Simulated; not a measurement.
# SiRu (Pm-3m): reference runs

Reference runs on SiRu: the cell as given and a disturbed copy.

All numbers are computed with an electronic-structure code; they aren't measurements. Logs are shortened: lines on timing, memory, paths and dates and some standing lists are left out, and cuts for length are marked.

## (1) Starting point

The structure is cubic, space group Pm-3m (No. 221). Conventional cell: a = 2.916 Å, b = 2.916 Å, c = 2.916 Å, α = 90.00°, β = 90.00°, γ = 90.00°. Ru (site symmetry m-3m) is surrounded by 8 Si at 2.53 Å. Si (site symmetry m-3m) has 8 Ru at 2.53 Å as nearest neighbours.

The cell comes from a database or a generator and needn't be the stable form of this composition.

## (2) Single point, PBE

Input file input.yaml:

```yaml
crystal:
  lattice:
    - [2.91612407, 0.0, 0.0]
    - [0.0, 2.91612407, 0.0]
    - [0.0, 0.0, 2.91612407]
  atoms:
    - { symbol: Ru, position: [0.0, 0.0, 0.0] }
    - { symbol: Si, position: [0.5, 0.5, 0.5] }
hamiltonian:
  xc: pbe
  pseudopotentials: { kind: paw }
kpoints:
  mp_grid: { grid: [9, 9, 9] }
scf:
  occupations: { method: fermi_dirac, width: 0.05 }
output:
  forces: true
  stress: true
  eigenvalues: true
```

Potentials or basis: built-in PAW.

On the command line:

```bash
$ dft run input.yaml --threads 1 --pin off --max-ram 2560MiB --backend cpu --events-out ev --progress --plain --runs-dir out
```

Output:

```text
Warning: RAYON_NUM_THREADS=1 ignored (pool sized by the plan → 1); use --threads N
Engine: dft, aarch64-unknown-linux-gnu
Pseudopotentials: kind: paw
Pseudopotential: Ru, paw, valence charge 16, recommended cutoff 420 eV (normal), Ru.paw
Pseudopotential: Si, paw, valence charge 4, recommended cutoff 420 eV (normal), Si.paw
Functional definition: PBE
  parameter kappa = 0.804
  parameter beta = 0.06672455060314922
  exchange = pbe_x(kappa = kappa, mu = beta*pi^2/3)
  correlation = pbe_c(beta = beta)
Crystal: 2 atoms, lattice volume = 24.798 Å³
Basis set: ecut = 420 eV, 461 PW (Γ), exchange–correlation on 40×40×40 points (8 copies of the dense FFT grid, shifted against one another)
Bands: 14, of which v1, the nominal top of the filled ones, is band 10 counted from 1 (9 counted from 0)
Symmetry: 48 space group operations
Space group: Pm-3m (ITA 221), of the structure as read, at distance tolerance 2.9e-5 Å
k-points: 35 of 729
Non-local potential: Ru, projectors of the file, l = 0: 3, l = 1: 2, l = 2: 2, l = 3: 1
Non-local potential: Si, projectors of the file, l = 0: 2, l = 1: 2, l = 2: 2
PAW form: soft (Blöchl's): semilocal exchange-correlation on the pseudo side does not see the compensation charge
PAW one-centre angular grid: Ru, 590 points (default); XC on 64 Gauss nodes
PAW one-centre angular grid: Si, 110 points (default); XC on 64 Gauss nodes
Initial density: superposition of atomic densities (neutral atoms: chi_scale 0, normalization atom), corrected by the library's trained network
Initial wavefunctions: pseudopotential atomic-orbital guess
Functional: x = pbe(κ = 0.804, μ = 0.2195149727645171), c = pbe(β = 0.06672455060314922)
SCF iter   1: F=—  HF=-6515.740340 eV  |F-HF|=—  |Δ(HF+E_count)|=         —  Δρ=6.63e-3  dr2=1.26e-2  ethr=1.77e-3  ⟨swp⟩=5.2  Hψ=2748  notcnv=0
preconditioner: auto → none  [insulator: Δε(μ)=0.201 eV  Ē_g=9.019 eV  σ=0.050 eV  W_gap=0.64  n_scr=6 (ndim 8)  ℏωp=25.8 eV  f_vac=0.000  D(μ)=0.36/eV (n_scr^D=0)  ε∞_Penn≈9.2]
SCF iter   2: F=—  HF=-6515.737157 eV  |F-HF|=—  |Δ(HF+E_count)|=   3.18e-3  Δρ=2.40e-3  dr2=1.23e-3  ethr=6.32e-5  ⟨swp⟩=1.7  Hψ=917  notcnv=0
SCF iter   3: F=—  HF=-6515.736713 eV  |F-HF|=—  |Δ(HF+E_count)|=   4.44e-4  Δρ=4.96e-4  dr2=4.20e-5  ethr=6.17e-6  ⟨swp⟩=1.5  Hψ=552  notcnv=0
SCF iter   4: F=—  HF=-6515.736737 eV  |F-HF|=—  |Δ(HF+E_count)|=   2.41e-5  Δρ=5.05e-5  dr2=1.66e-7  ethr=2.10e-7  ⟨swp⟩=2.2  Hψ=636  notcnv=0
iter 5 did not close the SCF: its close was put off for the readings that it lacked (scf_convergence_deferred on its scf_iter line)
SCF iter   5: F=-6515.736737 eV  HF=-6515.736737 eV  |F-HF|=1.30e-9  |Δ(HF+E_count)|=   1.73e-7  Δρ=6.25e-6  dr2=2.52e-9  ethr=8.30e-10  ⟨swp⟩=2.3  Hψ=815  notcnv=0
SCF iter   6: F=-6515.736737 eV  HF=-6515.736737 eV  |F-HF|=1.73e-11  |Δ(HF+E_count)|=   1.81e-9  Δρ=4.94e-7  dr2=1.94e-11  ethr=1.26e-11  ⟨swp⟩=2.0  Hψ=1518  notcnv=0
SCF 1 converged in 6 iterations: F = -6515.736737 eV  dr2 = 1.94e-11
SCF converged after 6 iterations
Free energy (F): -6515.736737 eV
Harris-Foulkes:  -6515.736737 eV  (|F-HF|=1.73e-11)
Internal energy: -6515.733655 eV  (E = F + TS)
E sigma→0 (E₀):  -6515.735196 eV
Entropy (-TS):   -0.003082 eV (-1.541 meV/atom)
Fermi energy:    19.700759 eV
--- Per-component energies (eV) ---
  E_band       = -66.425211
  E_kinetic    = 563.450909
  E_local      = -1648.375157  (includes V_loc(G=0)·N_el)
  E_nonlocal   = 368.399649
  E_hartree    = 582.890665
  E_xc         = -249.184541
  E_vxc        = -290.682929  (∫ρ·V_xc dr)
  E_paw        = -3974.065609  (= ΣΔE_a)
  E_vpaw       = -224.998657  (= ΣTr[D̂ρ^β])
  E_aug_tail   = -0.000213  (compensation charges beyond the density's cutoff)
  E_ewald      = -2158.849359
  E_smearing   = -0.003082  (= −TS)
  E_closure    = -0.000000  (closes the sum)
  Σ components = -6515.736737   (vs F -6515.736737, Δ=0.00e0)
--- Forces (eV/Å), atoms counted from 1 ---
  atom   1  Ru    -0.00000000     0.00000000     0.00000000
  atom   2  Si    -0.00000000     0.00000000    -0.00000000
  max |Σ_I F_I| component: 1.18e-30 eV/Å
--- Stress (GPa, compression-positive) ---
        5.736734       0.000000       0.000000
        0.000000       5.736734       0.000000
        0.000000       0.000000       5.736734
  P = ⅓ Tr σ = 5.7367 GPa (57.367 kbar)
--- Band table (eV; the first three rows and the last of 35) ---
  k-point 0: bands = ["-53.2884", "-23.2231", "-23.2231", "-23.2231", "6.4363", "14.4885", "14.4885", "18.7228", "18.7228", "18.7228", "22.2852", "22.2852", "22.2852", "29.0393"]
  k-point 1: bands = ["-53.2858", "-23.2566", "-23.2201", "-23.2201", "6.6764", "14.4974", "14.5869", "18.2543", "18.2543", "18.7604", "21.4993", "22.9277", "22.9277", "28.4582"]
  k-point 2: bands = ["-53.2791", "-23.3408", "-23.2127", "-23.2127", "7.3735", "14.2337", "14.8528", "17.4134", "17.4134", "18.8575", "20.4320", "24.3089", "24.3089", "27.1823"]
  k-point 34: bands = ["-53.2243", "-23.4272", "-23.4263", "-23.4263", "12.1720", "12.6409", "12.6409", "17.0532", "19.8556", "19.8556", "21.2834", "22.8394", "22.8394", "26.3439"]
```

It took 1.4 s on 1 thread of Arm Neoverse N1, shared host; peak memory 0.27 GiB.

Results:

```yaml
Free_energy: -6515.7367 eV
Pressure: 5.7 GPa
Band_gap_on_the_k_mesh: none (metal or under the smearing width)
```

## (3) Single point, PBE (atoms moved at random, drawn with an rms of 0.05 Å)

input.yaml: that of step 2 with these lines changed.

```diff
@@ -6,4 +6,4 @@
   atoms:
-    - { symbol: Ru, position: [0.0, 0.0, 0.0] }
-    - { symbol: Si, position: [0.5, 0.5, 0.5] }
+    - { symbol: Ru, position: [-0.006762, -0.012727, -0.007511] }
+    - { symbol: Si, position: [0.496187, 0.512719, 0.509741] }
 hamiltonian:
```

Potentials or basis: built-in PAW.

On the command line:

```bash
$ dft run input.yaml --threads 1 --pin off --max-ram 2560MiB --backend cpu --events-out ev --progress --plain --runs-dir out
```

It took 16 s on 1 thread of Arm Neoverse N1, shared host; peak memory 0.41 GiB.

The run converged. Its results:

| Quantity | Value |
| --- | --- |
| Free energy | -6515.7163 eV |
| Pressure | 6.5 GPa |
| Largest force | 0.459 eV/Å |
| Band gap on the k mesh | none (metal or under the smearing width) |

Forces in eV/Å, atoms in the order of the input:
```
Ru   0.044  0.377  0.258
Si  -0.044 -0.377 -0.258
```

Stress tensor (GPa, compression positive):
```
6.57 0.17 0.12
0.17 6.39 0.99
0.12 0.99 6.50
```

Levels at points of the mesh, in eV from the Fermi level:
```csv
k point,band 6,band 7,band 8,band 9,band 10,band 11,band 12,band 13,band 14
"(0.00, 0.00, 0.00)",-5.25,-5.25,-1.04,-1.01,-0.99,2.59,2.59,2.61,9.30
```
